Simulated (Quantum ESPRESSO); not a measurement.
**CuO (Tenorite) under changes of volume**

One of the cells (10.163 Å³/atom); the others are scaled copies at fixed shape and fractional positions:

```
CELL_PARAMETERS angstrom
2.34465 -1.71340 0.00000
2.34465 1.71340 0.00000
-0.86055 0.00000 5.05944
ATOMIC_POSITIONS crystal
Cu 0.49680 0.00320 0.50000
Cu 0.00320 0.49680 0.00000
O 0.40560 0.57140 0.75370
O 0.57140 0.40560 0.25370
```

```yaml
Program: Quantum ESPRESSO 7.5
Functional: r2SCAN
Potentials_or_basis: SG15 PBE 1.2
Cutoff: 1197 eV
Density_cutoff: 4789 eV
k_mesh: 4 × 4 × 2
Occupations: fermi-dirac, width 0.05 eV
Spin: no spin polarisation
```

```tsv
volume (Å³/atom)	energy over the lowest point (meV/atom)	pressure (GPa)	largest force (eV/Å)
9.553	19.26	11.8	1.011
9.756	7.33	7.0	0.936
9.959	1.11	2.8	0.866
10.163	0.00	-1.0	0.799
10.366	3.44	-4.4	0.760
10.569	?	?	?
10.772	22.07	-10.1	0.744
```

Problem. What does the run at 10.569 Å³/atom give?

Solution. Energy over the lowest point 10.94 meV/atom; pressure -7.4 GPa; largest force 0.749 eV/Å.

Worked out: A Birch-Murnaghan fit of order 3 (a polynomial in V^(-2/3)) to the other rows has its minimum at 10.11 Å³/atom with B0 = V·E''(V) = 184 GPa and B' = 4.7 at fixed shape and positions, which overstates the stiffness. It gives 10.95 meV/atom at 10.569 Å³/atom, against the run's 10.94, and -dE/dV = -7.4 GPa, against -7.4.

Energies are extrapolated to zero smearing.

Caveats: all runs use coarse meshes; the potentials were made for another functional, which shifts forces and pressure; the run has no spin polarisation.

Cost: 7 timed runs behind this (r2SCAN single point; inputs of 4 atoms) took 70 to 84 s of wall time each (median 77 s), on 2 MPI ranks of Arm Neoverse V2. Launch command: `OMP_NUM_THREADS=1 mpirun -n 2 pw.x -nk 2 -in pw.in > pw.out`. The hosts were shared with other jobs.
